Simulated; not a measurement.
**NiI2: equation of state with LDA**

Crystal: NiI2.

```
CELL_PARAMETERS angstrom
1.94600 1.12352 6.54467
-1.94600 1.12352 6.54467
0.00000 -2.24705 6.54467
ATOMIC_POSITIONS crystal
I 0.75000 0.75000 0.75000
I 0.25000 0.25000 0.25000
Ni 0.00000 0.00000 0.00000
```

```yaml
Program: an electronic-structure code
Task: equation of state
Functional: LDA
Potentials_or_basis: built-in PAW
Cutoff: 420 eV
Density_cutoff: 1680 eV
k_mesh: 8 × 8 × 8
Occupations: fermi-dirac, width 0.05 eV
Spin: collinear spin, ferromagnetic start
Starting_moments: "[0.0, 0.0, 1.0] μB"
```

```
Equilibrium volume : outside the volumes run
```

Energy against volume, from the lowest point:
```tsv
volume (Å³/atom)	energy (meV/atom)
26.901	0.00
27.473	15.42
28.046	32.85
28.618	52.15
29.191	73.16
29.763	95.73
30.335	119.71
```

All runs of the series together: 5.6 min on 2 threads of AMD EPYC (Zen 3), with other jobs on the host.

The run has no spin-orbit coupling, so splittings on I are missing.
